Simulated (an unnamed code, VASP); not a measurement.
This is a calculation of MnS for the unnamed code.

Contents of input.yaml:

```yaml
crystal:
  lattice:
    - [1.8299960138, 1.0565486912, 2.9709202777]
    - [-1.8299960138, 1.0565486912, 2.9709202777]
    - [0.0, -2.1130973823, 2.9709202777]
  atoms:
    - { symbol: Mn, position: [0.0, 0.0, 0.0], spin: 4.0 }
    - { symbol: S, position: [0.5, 0.5, 0.5] }
hamiltonian:
  xc: lda
  pseudopotentials: { kind: paw }
magnetization:
  spin_polarized: true
kpoints:
  mp_grid: { grid: [7, 7, 7] }
scf:
  occupations: { method: fermi_dirac, width: 0.05 }
output:
  forces: true
  stress: true
  eigenvalues: true
relax:
  f_tol: 0.01
  max_steps: 40
  cell: { stress_tol: 0.05 }
```

Potentials or basis: unnamed-code PAW.

Run with:

```bash
$ dft run input.yaml --threads 2 --pin off --max-ram 5632MiB --backend cpu --events-out ev --progress --plain --runs-dir out
```

Set up the same calculation for VASP 6.6.1. Potentials there: VASP PAW LDA potentials, release 64 (Mn_pv, S).

As run (the cutoff follows the program's own potentials):

The input INCAR:

```
SYSTEM = MnS
ALGO = Normal ; EDIFF = 1E-7
EDIFFG = -0.02 ; ENCUT = 600
IBRION = 2 ; ISIF = 3
ISMEAR = -1 ; ISPIN = 2
LASPH = .True. ; LCHARG = .False.
LMAXMIX = 4 ; LORBIT = 11
LREAL = .False. ; LWAVE = .False.
MAGMOM = 4 0 ; NELM = 150
NSW = 40 ; PREC = Accurate
PSTRESS = 0 ; SIGMA = 0.05
```

KPOINTS

```
k-points
0
Gamma
  7 7 7
  0 0 0
```

File POSCAR:

```
MnS
1.0
    1.8299960138      1.0565486912      2.9709202777
   -1.8299960138      1.0565486912      2.9709202777
    0.0000000000     -2.1130973823      2.9709202777
Mn S
1 1
Direct
    0.0000000000      0.0000000000      0.0000000000
    0.5000000000      0.5000000000      0.5000000000
```

Potentials or basis: VASP PAW LDA potentials, release 64 (Mn_pv, S).

Run with:

```console
$ cat potpaw_LDA.64/Mn_pv/POTCAR potpaw_LDA.64/S/POTCAR > POTCAR
$ mpirun -np 1 vasp_std > vasp.out
```

Both were run:

|  | VASP | unnamed code | unnamed code less VASP |
| --- | --- | --- | --- |
| gap on the k mesh at the Fermi level, each at its own relaxed structure (eV) | none | none | - |
| net moment per atom (μB) | 1.67 | 1.71 | +0.038 |
| size of the moment on the site where the two differ most (μB) | 3.11 | 3.06 | -0.050 |
| relaxed volume (Å³/atom) | 13.52 | 13.62 | +0.095 |
| relaxed cell length with the largest relative difference (Å) | 3.366 | 3.377 | +0.0107 |
| energy change over the relaxation (meV/atom) | -171 | -143 | +27.3 |

Site moments also hang on the region over which each program counts them. A gap of «none» marks a metal or a gap that the smearing closes. The two sets of potentials don't hold the same shells in valence.

Caveats: the volume moved by over 15 %; a cell with one magnetic atom can't hold antiferromagnetic order, which such compounds often take; semilocal functionals often make such compounds metallic where correlation or magnetic order opens a gap, which also shifts bond lengths; the plane-wave basis is chosen anew once the cell has moved, so the energies of steps on either side of that aren't comparable (unnamed code); the PAW data sets come from PBE, with cores solved anew for the run's functional, which leaves a small shift of forces and pressure (unnamed code). With open d or f shells a metallic result of LDA can be an artefact of self-interaction; +U or a hybrid may open a gap.

Cost of the runs:

|  | unnamed code | VASP |
| --- | --- | --- |
| wall time | 12 s | not given |
| run on | 2 threads | 1 core |
| processor | Arm Neoverse V2 | AMD EPYC 9R45 (Zen 5) |
| launch command | `dft run input.yaml --threads 2 --pin off --max-ram 5632MiB --backend cpu --events-out ev --progress --plain --runs-dir out` | `mpirun -np 1 vasp_std > vasp.out` |

Each time is that of a single run on a shared host, so it is rough. The unnamed code's time covers its whole relaxation, of 7 steps. The unnamed code was a development build.
